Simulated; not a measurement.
# What DFT gives for Ga$_{2}$S$_{3}$

```
CELL_PARAMETERS angstrom
0.00000 6.41852 0.00000
5.57393 -3.20926 0.00000
3.64729 0.00000 -6.02952
ATOMIC_POSITIONS crystal
Ga 0.44447 0.08426 0.87488
Ga 0.63979 0.08426 0.37488
Ga 0.13232 0.40052 0.88441
Ga 0.26820 0.40052 0.38441
S 0.08110 0.99000 0.01620
S 0.90890 0.99000 0.51620
S 0.24530 0.67560 0.50010
S 0.43030 0.67560 0.00010
S 0.75810 0.34820 0.99160
S 0.59010 0.34820 0.49160
```

The numbers come from plane-wave PAW DFT: PBE, no spin polarisation, 420 eV, 6×6×4 Γ-centred k points, fermi-dirac occupations (width 0.1 eV). Nothing was relaxed.

- Formation energy: -0.66 eV an atom against the elements' usual phases (free molecules for gases, crystals otherwise, with no correction for O₂ or N₂), so it is bound against them; other compounds may still compete. Relaxing would lower it.
- Contacts: Ga–S at 2.20 Å: least valence density 0.66 e/Å³ and ELF 0.51 there. These are pseudo-fields; inside the PAW spheres they differ from the all-electron ones.
- Charges: Bader charges in e: Ga +1.22, S -0.83 to -0.79. In the mean Ga gives up most and S takes most.
- Electronic structure: The gap is 1.83 eV, direct at the points sampled.
- Band edges: Within 0.7 eV of the edges, the states project mainly on S p (94 %) below the gap and on Ga s (34 %), S p (27 %) and Ga p (19 %) above it.

Origin: a database entry at a rescaled volume.

Timing: the run behind this (10 atoms in its input) needed 3.4 min (wall time) on one thread (processor not recorded). The program was a development build.
